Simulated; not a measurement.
SnS, DFT, PBEsol, PAW with the program's default frozen-core files, scalar-relativistic, run on 1 thread of Arm Neoverse V1 on a shared host.

The geometry is COD entry 1537798, unchecked; take it as a test cell. The listed cell was then made from it by scaling, straining or moving an atom.

Command: `dft run input.yaml --threads 1 --pin off --max-ram 3072MiB --backend cpu --events-out ev --progress --plain --runs-dir out`

```yaml
crystal:
  lattice:
    - [0.058, 2.929, 2.929]
    - [2.929, 0.058, 2.929]
    - [2.929, 2.929, 0.058]
  atoms:
    - { symbol: Sn, position: [0.5, 0.5, 0.5] }
    - { symbol: S, position: [0.0, 0.0, 0.0] }
kpoints:
  mp_grid: { grid: [9, 9, 9] }
scf:
  occupations: { method: fermi_dirac, width: 0.03 }
hamiltonian:
  xc: pbesol
  pseudopotentials: { kind: paw }
output:
  forces: true
  stress: true
  eigenvalues: true
  efg: { contact_densities: true }
  write_density: true
  write_potential: true
  elf: true
  volumetric_format: npy
```

Question: How large is the problem that the program sets up?

Answer: 85 irreducible k-points, 947 plane waves at Γ, 14 bands.

Question: About how long does it take, and how much memory does it use?

Answer: 5.7 s of wall time for 6 SCF iterations, with a peak of 0.4 GiB. Times on shared machines scatter by tens of per cent.

Question: And the same cell and mesh by crystal-made all-electron datasets, asked for forces, stress, eigenvalues, efg, on the same hardware?

Answer: 7.9 s, peak memory 0.46 GiB.
